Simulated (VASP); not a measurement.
# LaZn5 (P6/mmm) in VASP: a series of runs, part 2 of 2

VASP 6.6.1. The steps go on from the part before.

## Step 3: Relaxation of cell and atoms, PBEsol

This run uses another cell than the first one, of 17.45 Å³/atom, 0.951 times its volume.

File INCAR:

```
SYSTEM = LaZn5
ALGO = Normal
EDIFF = 1E-7
EDIFFG = -0.15
ENCUT = 520
GGA = PS
IBRION = 2
ISIF = 3
ISMEAR = 0
KPAR = 4
LASPH = .TRUE.
LCHARG = .FALSE.
LREAL = .FALSE.
LWAVE = .FALSE.
NELM = 60
NSW = 80
PREC = Accurate
SIGMA = 0.1
```

File KPOINTS:

```
k-points
0
G
  9 9 8
  0 0 0
```

File POSCAR:

```
LaZn5                                   
1.0
    5.3723201122      0.0000000000      0.0000000000
   -2.6861600561      4.6525656927     -0.0000000000
    0.0000000000      0.0000000000      4.1891745563
  La              Zn            
     1     5
Direct
     0.0000000000000000    0.0000000000000000    0.0000000000000000
     0.3333333300000021    0.6666666699999979    0.0000000000000000
     0.6666666699999979    0.3333333300000021    0.0000000000000000
     0.5000000000000000    0.0000000000000000    0.5000000000000000
     0.5000000000000000    0.5000000000000000    0.5000000000000000
     0.0000000000000000    0.5000000000000000    0.5000000000000000
```

Potentials or basis: VASP PAW PBE potentials, release 64 (La, Zn).

Command:

```
$ cat potpaw_PBE.64/La/POTCAR potpaw_PBE.64/Zn/POTCAR > POTCAR
$ mpirun -np 4 vasp_std > vasp.out
```

OUTCAR:

```text
SYSTEM = LaZn5
   EDIFF = 1E-7
   EDIFFG = -0.15
   ENCUT = 520
   GGA = PS
   IBRION = 2
   ISIF = 3
   ISMEAR = 0
   LASPH = .TRUE.
   LREAL = .FALSE.
   NELM = 60
   NSW = 80
   PREC = Accurate

 ion  position               nearest neighbor table
   1  0.000  0.000  0.000-   2 3.10   3 3.10   2 3.10   3 3.10   3 3.10   2 3.10
   2  0.333  0.667  0.000-   4 2.61   4 2.61   6 2.61   6 2.61   5 2.61   5 2.61   1 3.10   1 3.10
                             1 3.10
   3  0.667  0.333  0.000-   4 2.61   4 2.61   6 2.61   6 2.61   5 2.61   5 2.61   1 3.10   1 3.10
                             1 3.10
   4  0.500  0.000  0.500-   2 2.61   3 2.61   2 2.61   3 2.61   5 2.69   6 2.69   5 2.69   6 2.69

   5  0.500  0.500  0.500-   2 2.61   3 2.61   2 2.61   3 2.61   4 2.69   4 2.69   6 2.69   6 2.69

   6  0.000  0.500  0.500-   2 2.61   3 2.61   2 2.61   3 2.61   4 2.69   4 2.69   5 2.69   5 2.69

  LATTYP: Found a hexagonal cell.
 ALAT       =     5.3723201122
 C/A-ratio  =     0.7797700935

  Lattice vectors:

 A1 = (   5.3723201122,   0.0000000000,   0.0000000000)
 A2 = (  -2.6861600561,   4.6525656927,   0.0000000000)
 A3 = (   0.0000000000,   0.0000000000,   4.1891745563)
[... 190 lines left out ...]
 fundamental gap:      0.0110824783
 Fermi energy:         4.8546424328

 k-point     1 :       0.0000    0.0000    0.0000
  band No.  band energies     occupation
      1     -27.6535      2.00000
      2     -11.5423      2.00000
      3     -11.5423      2.00000
      4     -11.1860      2.00000
      5      -4.7968      2.00000
      6      -3.3363      2.00000
[... 1069 lines left out ...]
     41       7.0248      0.00000
     42       7.1210      0.00000

 [... further k-points ...]

------------------------ aborting loop because EDIFF is reached ----------------------------------------

  FORCE on cell =-STRESS in cart. coord.  units (eV):
  Direction    XX          YY          ZZ          XY          YZ          ZX
  --------------------------------------------------------------------------------------
  -------------------------------------------------------------------------------------
  Total       -0.1276894     -0.1276894      0.2471562     -0.0000000     -0.0000000      0.0000000
  in kB       -1.9538109     -1.9538109      3.7818057     -0.0000000     -0.0000000      0.0000000
  external PRESSURE =      -0.0419387 kB  Pullay stress =       0.0000000 kB

 VOLUME and BASIS-vectors are now :
 -----------------------------------------------------------------------------
  energy-cutoff  :      520.00
  volume of cell :      104.71
      direct lattice vectors                 reciprocal lattice vectors
     5.372320112  0.000000000  0.000000000     0.186139318  0.107467585  0.000000000
    -2.686160056  4.652565693  0.000000000     0.000000000  0.214935170  0.000000000
     0.000000000  0.000000000  4.189174556     0.000000000  0.000000000  0.238710511

 POSITION                                       TOTAL-FORCE (eV/Angst)
 -----------------------------------------------------------------------------------
      0.00000      0.00000      0.00000         0.000000      0.000000      0.000000
     -0.00000      3.10171      0.00000        -0.000000     -0.000000      0.000000
      2.68616      1.55086      0.00000         0.000000      0.000000      0.000000
      2.68616      0.00000      2.09459         0.000000      0.000000      0.000000
      1.34308      2.32628      2.09459         0.000000      0.000000      0.000000
     -1.34308      2.32628      2.09459         0.000000      0.000000      0.000000
 -----------------------------------------------------------------------------------
    total drift:                               -0.000000     -0.000000     -0.000000

  FREE ENERGIE OF THE ION-ELECTRON SYSTEM (eV)
  ---------------------------------------------------
  free  energy   TOTEN  =       -15.1444006363 eV

  energy  without entropy=      -15.1316362163  energy(sigma->0) =      -15.13801843

 reached required accuracy - stopping structural energy minimisation
```

OSZICAR:

```text
N       E                     dE             d eps       ncg     rms          rms(c)
DAV:   1     0.541164648389E+03    0.54116E+03   -0.31063E+04  5080   0.276E+03
DAV:   2     0.695399669027E+02   -0.47162E+03   -0.44962E+03  5640   0.460E+02
DAV:   3    -0.102964684182E+02   -0.79836E+02   -0.78282E+02  5298   0.195E+02
DAV:   4    -0.166801861888E+02   -0.63837E+01   -0.60385E+01  7776   0.457E+01
[... 10 lines left out ...]
DAV:  15    -0.151443973150E+02   -0.10367E-04   -0.26223E-04  8368   0.137E-01    0.945E-03
DAV:  16    -0.151444007314E+02   -0.34164E-05   -0.32890E-05  7126   0.507E-02    0.515E-03
DAV:  17    -0.151444004817E+02    0.24971E-06   -0.69380E-06  7624   0.350E-02    0.311E-03
DAV:  18    -0.151444005763E+02   -0.94618E-07   -0.11658E-06  7352   0.108E-02    0.161E-03
DAV:  19    -0.151444006363E+02   -0.59979E-07   -0.43139E-07  6008   0.454E-03
   1 F= -.15144401E+02 E0= -.15138018E+02  d E =-.151444E+02
```

Wall time 70 s (4 MPI ranks of Intel Xeon 6975P-C (Granite Rapids), shared host); peak memory 0.38 GiB.

What came out:

```yaml
Free_energy: -15.1444 eV
Pressure_after_relaxing: 0.0 GPa
Band_gap_on_the_k_mesh: none (metal or under the smearing width)
```

Final structure:
```yaml
crystal:
  lattice:
    - [5.37232, 0.00000, 0.00000]
    - [-2.68616, 4.65257, 0.00000]
    - [0.00000, 0.00000, 4.18917]
  atoms:
    - { symbol: La, position: [0.00000, 0.00000, 0.00000] }
    - { symbol: Zn, position: [0.33333, 0.66667, 0.00000] }
    - { symbol: Zn, position: [0.66667, 0.33333, 0.00000] }
    - { symbol: Zn, position: [0.50000, 0.00000, 0.50000] }
    - { symbol: Zn, position: [0.50000, 0.50000, 0.50000] }
    - { symbol: Zn, position: [0.00000, 0.50000, 0.50000] }
```

Caveat: the relaxation stopped at its first step, so nothing moved; the PAW data sets were made with another functional, which shifts forces and pressure a little. Spin-orbit coupling is left out, which matters for the levels of La.
